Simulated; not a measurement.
Cu3Pd: the effect of functional

Cu3Pd:

```xyz
4
Lattice="3.6900 0.0000 0.0000 0.0000 3.6900 0.0000 0.0000 0.0000 3.6900" Properties=species:S:1:pos:R:3 pbc="T T T"
Pd    0.0000    0.0000    0.0000
Cu    1.8450    1.8450    0.0000
Cu    1.8450    0.0000    1.8450
Cu    0.0000    1.8450    1.8450
```

Alike in all runs:

| Property | Result |
| --- | --- |
| Program | unnamed code |
| Task | band structure |
| Potentials or basis | all-electron LAPW, scalar-relativistic |
| Cutoff | 269 eV (chosen from the basis error) |
| Basis error allowed | 0.002 eV/atom |
| k mesh | 7 × 7 × 7 |
| Occupations | fermi-dirac, width 0.05 eV |
| Spin | no spin polarisation |

```csv
functional,pressure (GPa)
PBEsol,-4.6
LDA,-10.6
r2SCAN,?
```

Task: What does the run with functional r2SCAN give?

Result: Pressure -2.2 GPa.

Run times: 3 timed runs behind this (inputs of 4 atoms) took 13 to 16 s of wall time each, on 2 threads of Arm Neoverse V2. The hosts were shared, so the times are rough. The program was a development build.
